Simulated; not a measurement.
## NbB2 under changes of volume

One of the cells (9.089 Å³/atom); the others are scaled copies at fixed shape and fractional positions:

```
Nb B
1.0
     3.08600    0.00000    0.00000
    -1.54300    2.67255    0.00000
     0.00000    0.00000    3.30600
Nb B
1 2
Cartesian
  0.0000 0.0000 0.0000
  1.5430 0.8909 1.6530
  0.0000 1.7817 1.6530
```

| Property | Result |
| --- | --- |
| Program | unnamed code |
| Functional | r2SCAN |
| Potentials or basis | built-in PAW |
| Cutoff | 500 eV (not typed: the program's choice for these potentials) |
| k mesh | 10 × 10 × 8 |
| Occupations | fermi-dirac, width 0.05 eV |
| Spin | no spin polarisation |

```tsv
volume (Å³/atom)	energy over the lowest point (meV/atom)	pressure (GPa)
8.543	53.82	26.8
8.725	28.06	18.7
8.907	11.04	11.4
9.089	1.93	4.8
9.271	0.00	-1.2
9.452	4.58	-6.7
9.634	?	?
```

Question: What does the run at 9.634 Å³/atom give?

Answer: Energy over the lowest point 15.04 meV/atom; pressure -11.6 GPa.

Worked out: A Birch-Murnaghan fit of order 3 (a polynomial in V^(-2/3)) to the other rows has its minimum at 9.23 Å³/atom with B0 = V·E''(V) = 298 GPa and B' = 3.9 at fixed shape and positions, which overstates the stiffness. It gives 15.10 meV/atom at 9.634 Å³/atom, against the run's 15.04, and -dE/dV = -11.7 GPa, against -11.6.

Energies are extrapolated to zero smearing.

Caveats: the PAW data sets come from PBE, with cores solved anew for the run's functional, which leaves a small shift of forces and pressure.

Cost: 7 timed runs behind this (r2SCAN single point; inputs of 3 atoms) took 2 to 2.5 s of wall time each (median 2.2 s), on 2 threads of Arm Neoverse V1. Launch command: `dft run input.yaml --threads 2 --pin off --max-ram 5632MiB --backend cpu --events-out ev --progress --plain --runs-dir out`. The hosts were shared, so the times are rough. The program was a development build.
